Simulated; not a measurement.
CH3 on a (111) slab of ZrO₂ (Fm-3m (No. 225)), 9 planes, outer planes O (top) and O (bottom), 1 a cell of 44.8 Å², relaxed and still whole (its atoms last):

```yaml
crystal:
  lattice:
    - [7.19490, 0.00000, 0.00000]
    - [-3.59745, 6.23097, 0.00000]
    - [0.00000, 0.00000, 25.71607]
  atoms:
    - { symbol: O, position: [0.50000, 0.50000, 0.31109] }
    - { symbol: O, position: [0.50000, 0.00000, 0.31109] }
    - { symbol: O, position: [0.00000, 0.50000, 0.31109] }
    - { symbol: O, position: [0.00000, 0.00000, 0.31109] }
    - { symbol: Zr, position: [0.33333, 0.16667, 0.33964] }
    - { symbol: Zr, position: [0.33333, 0.66667, 0.33964] }
    - { symbol: Zr, position: [0.83333, 0.16667, 0.33964] }
    - { symbol: Zr, position: [0.83333, 0.66667, 0.33964] }
    - { symbol: O, position: [0.66667, 0.33333, 0.36820] }
    - { symbol: O, position: [0.66667, 0.83333, 0.36820] }
    - { symbol: O, position: [0.16667, 0.33333, 0.36820] }
    - { symbol: O, position: [0.16667, 0.83333, 0.36820] }
    - { symbol: O, position: [0.83333, 0.66667, 0.42531] }
    - { symbol: O, position: [0.83333, 0.16667, 0.42531] }
    - { symbol: O, position: [0.33333, 0.66667, 0.42531] }
    - { symbol: O, position: [0.33333, 0.16667, 0.42531] }
    - { symbol: Zr, position: [0.66643, 0.33287, 0.45327] }
    - { symbol: Zr, position: [0.66732, 0.83387, 0.45362] }
    - { symbol: Zr, position: [0.16613, 0.33226, 0.45382] }
    - { symbol: Zr, position: [0.16655, 0.83387, 0.45362] }
    - { symbol: O, position: [0.00267, 0.49986, 0.48247] }
    - { symbol: O, position: [0.00072, 0.00145, 0.48217] }
    - { symbol: O, position: [0.49719, 0.49987, 0.48247] }
    - { symbol: O, position: [0.49918, 0.99835, 0.48317] }
    - { symbol: O, position: [0.16106, 0.83264, 0.53801] }
    - { symbol: O, position: [0.16486, 0.32970, 0.53916] }
    - { symbol: O, position: [0.67157, 0.83262, 0.53801] }
    - { symbol: O, position: [0.66864, 0.33729, 0.53626] }
    - { symbol: Zr, position: [0.99845, 0.49933, 0.56584] }
    - { symbol: Zr, position: [0.99808, 0.99615, 0.56786] }
    - { symbol: Zr, position: [0.50089, 0.49933, 0.56583] }
    - { symbol: Zr, position: [0.50073, 0.00147, 0.56681] }
    - { symbol: O, position: [0.33504, 0.67010, 0.59735] }
    - { symbol: O, position: [0.34275, 0.16809, 0.59731] }
    - { symbol: O, position: [0.82990, 0.65977, 0.59838] }
    - { symbol: O, position: [0.82535, 0.16811, 0.59730] }
    - { symbol: C, position: [0.00172, 0.00349, 0.68168] }
    - { symbol: H, position: [0.08829, 0.91665, 0.68592] }
    - { symbol: H, position: [0.08850, 0.17713, 0.68530] }
    - { symbol: H, position: [0.82832, 0.91661, 0.68592] }
```

The calculation used DFT PBE+D3(BJ), scalar-relativistic, plane waves, PAW. Plane waves to 420 eV, a k mesh through Γ of 3×3×1 on the computed 40-atom cell and Gaussian smearing (0.05 eV); collinear spin. A dipole correction removes the field between periodic images along c.

It binds with 0.34 eV a molecule against the clean slab and the free molecule (no zero-point or thermal terms); its shortest contact is H–O 2.92 Å. Take first-order desorption with no barrier to adsorption, no reaction on the face and an assumed prefactor of 10^13 s⁻¹.

(1) How long does a molecule stay at 400 K?

(2) Where does its peak lie in a desorption experiment heated at 2 K/s?

(3) Is this physisorption or chemisorption?

Answers

(1) τ = ν⁻¹·exp(E/k_BT) with k_BT = 0.0345 eV: E/k_BT = 9.9, so τ ≈ 2×10^-9 s. At about one hit a site a second (10⁻⁶ mbar) the coverage is near τ × 1 s⁻¹, so a layer needs roughly 5×10^2 mbar.

(2) The peak obeys E/(k_B·T_p²) = (ν/β)·exp(−E/k_BT_p). Solving gives T_p ≈ 129 K (E/k_BT_p = 30.7). An error of 0.1 eV in E moves it by about 38 K, and larger molecules have larger prefactors, which lowers it.

(3) The tightest contact, C–Zr 2.93 Å, is 1.17 times the sum of covalent radii, and deformation and lateral interaction add up to +0.05 eV; about 0.04 e cross the plane between them. It lies between the two: closer or more distorted than a van der Waals contact, longer than a covalent bond.

The reference crystal is the fluorite-type form of ZrO2, which isn't its usual structure.

Wall times, where recorded: PBE+D3(BJ) cell relaxation (3 atoms), 1.8 s on 4 threads; PBE+D3(BJ) single point (3 runs, 4 to 40 atoms), 5.3 s to 1.7 min each on 8 threads; PBE+D3(BJ) relaxation (4 runs, 4 to 40 atoms), 24 s to 11 min each on 1 to 8 threads. They ran on various Arm Neoverse and Intel Xeon processors (where recorded). Launch command of the longest: `dft run input.yaml --threads 8 --pin off --max-ram 20480MiB --backend cpu --events-out ev --progress --plain --runs-dir out`. Each time covers all that its run computed. Some hosts were shared with other jobs. The program was a development build.
